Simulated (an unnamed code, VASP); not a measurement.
# TlBr in VASP and in the unnamed code

```
CELL_PARAMETERS angstrom
0.00000 3.34204 3.34204
3.34204 0.00000 3.34204
3.34204 3.34204 0.00000
ATOMIC_POSITIONS crystal
Tl 0.00000 0.00000 0.00000
Br 0.50000 0.50000 0.50000
```

The cell comes from a database or a generator and needn't be the stable form of this composition.

Alike in both runs: task relaxation of cell and atoms; functional PBE; dispersion D3(BJ); k mesh 8 × 8 × 8; occupations gaussian, width 0.02 eV; no spin polarisation.

```csv
,VASP,unnamed code
version,VASP 6.6.1,unnamed code
potentials or method,"VASP PAW PBE potentials, release 64 (Tl_d, Br)","scalar-relativistic, plane waves, PAW"
plane-wave cutoff (eV),600,420
valence electrons in the cell,20,20
```

VASP gave:

| Property | Result |
| --- | --- |
| gap on the k mesh at the Fermi level, each at its own relaxed structure (eV) | 2.31 |
| relaxed volume (Å³/atom) | 38.89 |
| relaxed cell length with the largest relative difference (Å) | 4.792 |
| energy change over the relaxation (meV/atom) | -10 |

Q: Which values does the unnamed code return?

A: gap on the k mesh at the Fermi level, each at its own relaxed structure (eV): 2.31; relaxed volume (Å³/atom): 38.92; relaxed cell length with the largest relative difference (Å): 4.792; energy change over the relaxation (meV/atom): -10.

The unnamed code warned: «dispersion_switch_in_reach».

Caveats: spin-orbit coupling is left out, which as a rule narrows the gap of such compounds by several tenths of an eV. A k mesh can miss the band edges.

Run times:

- unnamed code: 7 s of wall time on 1 thread of an Intel Xeon 6975P-C (Granite Rapids), started by `dft run input.yaml --threads 1 --pin off --max-ram 2560MiB --backend cpu --events-out ev --progress --plain --runs-dir out`.

Each time is that of a single run on a shared host, so it is rough. The unnamed code's time covers its whole relaxation, of 5 steps. The unnamed code was a development build.
